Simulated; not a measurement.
Mn on a Ga site in GaAs

Theory: DFT r2SCAN, scalar-relativistic, plane waves, PAW. (500 eV cutoff, 2×2×2 k-mesh, shifted by half a step, Gaussian smearing of 0.01 eV, collinear spin)

Host crystal, relaxed:

```
Ga As
1.0
     0.00000    2.83306    2.83306
     2.83306    0.00000    2.83306
     2.83306    2.83306    0.00000
Ga As
1 1
Cartesian
  0.0000 0.0000 0.0000
  4.2496 4.2496 4.2496
```

Supercell of 32 atoms, rows in host cell vectors: -1 -1 3; -1 -1 -1; 3 -1 -1. Atoms relax at the host's cell from a start displaced at random by 0.06 Å near the defect, so other minima may exist. The cell is small, so energies carry finite-size errors of tenths of an eV. The host's Kohn–Sham gap is 0.96 eV. Atoms are taken from and returned to the elements' standard states. Charged cells are corrected for image charges with the computed static dielectric tensor (mean 13.6) and aligned with the host's potential at far atoms (alignment terms reach 0.05 eV; the program doubts the alignment in some charges, where it is up to 0.05 eV). No band-filling term is added, and the Fermi level counts from the host's valence band top.

With moments and this functional the run may sit in a state above the lowest one.

Defect: Mn on a Ga site at (0.000, 0.000, 0.000) of the host cell.

Question: What is the formation energy of the neutral defect?

Answer: 0.96 eV.

Question: Does the neutral defect carry a moment, and how do its surroundings relax?

Answer: It changes the cell's moment by 4.00 μB. The nearest neighbours before are 4 As at 2.45 Å; after relaxation the atoms near the site are 4 As at 2.47 Å; the largest move is 0.03 Å.

Question: Charges 0, -1 were computed. Which is stable where in the gap?

Answer: Among the charges computed the stable one is 0 at the valence band top, changing to -1 at 0.07 eV. In charge 0 the cell has partly filled bands: a level of the defect may be part filled, the carrier may sit in the host's bands, or levels may cross between the k points, so transitions that involve it are doubtful. Levels between neighbouring charges: (0/-1) 0.07 eV.

Cost: 3 runs of about 2.2 core-hours in all, on Arm Neoverse V1 (shared hosts).